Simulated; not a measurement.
## LaMg3 under changes of volume

One of the cells (26.112 Å³/atom); the others are scaled copies at fixed shape and fractional positions:

```
La Mg
1.0
    -2.64044    2.64044    3.74527
     2.64044   -2.64044    3.74527
     2.64044    2.64044   -3.74527
La Mg
1 3
Direct
  0.00000 0.00000 0.00000
  0.75000 0.25000 0.50000
  0.25000 0.75000 0.50000
  0.50000 0.50000 0.00000
```

The cell is a database's computed one.

| Quantity | Value |
| --- | --- |
| Program | unnamed code |
| Functional | PBE |
| Potentials or basis | built-in PAW |
| Cutoff | 420 eV (not typed: the program's choice for these potentials) |
| k mesh | 7 × 7 × 7 |
| Occupations | fermi-dirac, width 0.05 eV |
| Spin | no spin polarisation |

```tsv
volume (Å³/atom)	energy over the lowest point (meV/atom)	pressure (GPa)
24.545	17.65	3.2
25.067	8.89	2.2
25.590	?	?
26.112	0.33	0.5
26.634	0.00	-0.3
27.156	1.99	-0.9
27.678	6.10	-1.6
```

What does the run at 25.590 Å³/atom give?

Energy over the lowest point 3.21 meV/atom; pressure 1.3 GPa.

Worked out: A Birch-Murnaghan fit of order 3 (a polynomial in V^(-2/3)) to the other rows has its minimum at 26.44 Å³/atom with B0 = V·E''(V) = 37 GPa and B' = 3.7 at fixed shape and positions, which overstates the stiffness. It gives 3.20 meV/atom at 25.590 Å³/atom, against the run's 3.21, and -dE/dV = 1.3 GPa, against 1.3.

Energies are extrapolated to zero smearing.

Run times: 7 timed runs behind this (PBE single point; inputs of 4 atoms) took 3.6 to 5 s of wall time each (median 4.3 s), on one thread of Intel Xeon at 2.3 GHz. Launch command: `dft run input.yaml --threads 1 --pin off --max-ram 3584MiB --backend cpu --events-out ev --progress --plain --runs-dir out`. The hosts were shared, so the times are rough. The program was a development build.
